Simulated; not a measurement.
Al₄C₃ squeezed and stretched

A database entry relaxed whole under r2SCAN (R-3m):

```
CELL_PARAMETERS angstrom
1.66840 0.96325 8.31335
-1.66840 0.96325 8.31335
0.00000 -1.92650 8.31335
ATOMIC_POSITIONS crystal
Al 0.13013 0.13013 0.13013
Al 0.86987 0.86987 0.86987
Al 0.29349 0.29349 0.29349
Al 0.70651 0.70651 0.70651
C 0.21674 0.21674 0.21674
C 0.78326 0.78326 0.78326
C 0.00000 0.00000 0.00000
```

The cell was scaled uniformly, its shape held, and the atoms relaxed at each volume with plane-wave PAW DFT (r2SCAN, 500 eV, 8×8×8 Γ-centred mesh, fermi-dirac occupations of width 0.020 eV; no spin, no spin-orbit coupling). One row is withheld.

| volume (Å³/atom) | energy over the lowest (meV/atom) | pressure (GPa) | gap over mesh and path (eV) |
| --- | --- | --- | --- |
| 10.765 | 24.4 | 11.94 | 1.682 |
| 10.994 | 10.5 | 7.57 | 1.689 |
| 11.223 | 2.5 | 3.60 | 1.698 |
| 11.452 | 0.0 | 0.00 | 1.702 |
| 11.681 | ? | ? | ? |
| 11.910 | 9.2 | -6.23 | 1.713 |
| 12.139 | 20.0 | -8.92 | 1.718 |

Problem. Fit the pressures of the other rows to the third-order Birch-Murnaghan form.

Solution. With f = [(V₀/V)^(2/3) − 1]/2 and P = 3B₀f(1 + 2f)^(5/2)[1 + 3(B₀′ − 4)f/2], least squares gives V₀ = 11.45 Å³ an atom, B₀ = 171 GPa and B₀′ = 3.8; the rows miss the fit by less than 0.01 GPa. The slope of the energies differs from these pressures by less than 0.05 GPa.

Problem. How does the gap move with volume?

Solution. A parabola in ln(V/V₀) through the other rows has the slope dE_g/d ln V = +0.3 eV at V₀, so by B₀ the gap moves by -2 meV a GPa at this fixed shape: it narrows under pressure.

Problem. What does the withheld row hold?

Solution. The fit gives -3.26 GPa at 11.681 Å³; the run gave -3.27 GPa and 2.4 meV an atom. Its gap is 1.706 eV, against 1.708 eV from the parabola.

Caveats: the shape of the cell was held, so B₀ is an upper bound where the axes differ in stiffness; 0 K, fixed nuclei; the symmetry was kept, and this need not be the phase that is stable at 0 K; one mesh for all volumes; r2SCAN gaps lie as a rule under measured ones; the slope of the gap can be off by tens of per cent, more where shallow d levels or spin-orbit coupling act on the edges; pressure is positive in compression.

Cost: 8 timed runs behind this (inputs of 7 atoms) needed 24 to 31 s of wall time each (median 29 s), on 2 threads of Arm Neoverse V1. Launch command: `dft run input.yaml --threads 2 --pin off --max-ram 5632MiB --backend cpu --events-out ev --progress --plain --runs-dir out`. The hosts were shared, so the times are rough. The program was a development build.
